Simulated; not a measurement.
Cu₆Sn₅: what each run costs

Cell: 22 atoms, space group C2/c, a = 6.613 Å, b = 6.613 Å, c = 9.841 Å, α = 97.34°, β = 97.34°, γ = 66.88°.

All runs are DFT with the program on 4 threads of Arm Neoverse V1 (aarch64; 8 cores open to the job, memory cap 8.0 GiB, no GPU), a shared host.

Task: Rank the runs by wall time, shortest first.
A. single point, PBE, 420 eV, 5×5×3 k-points, smearing 0.05 eV
B. single point at relaxed positions, r2SCAN, 500 eV, 6×6×4 k-points, smearing 0.05 eV
C. relaxation of the ions, PBE, 420 eV, 6×6×4 k-points, smearing 0.05 eV

Result: A (72 s, 2.7 GiB), B (4.2 min, 5.3 GiB), C (6.8 min, 4.2 GiB).
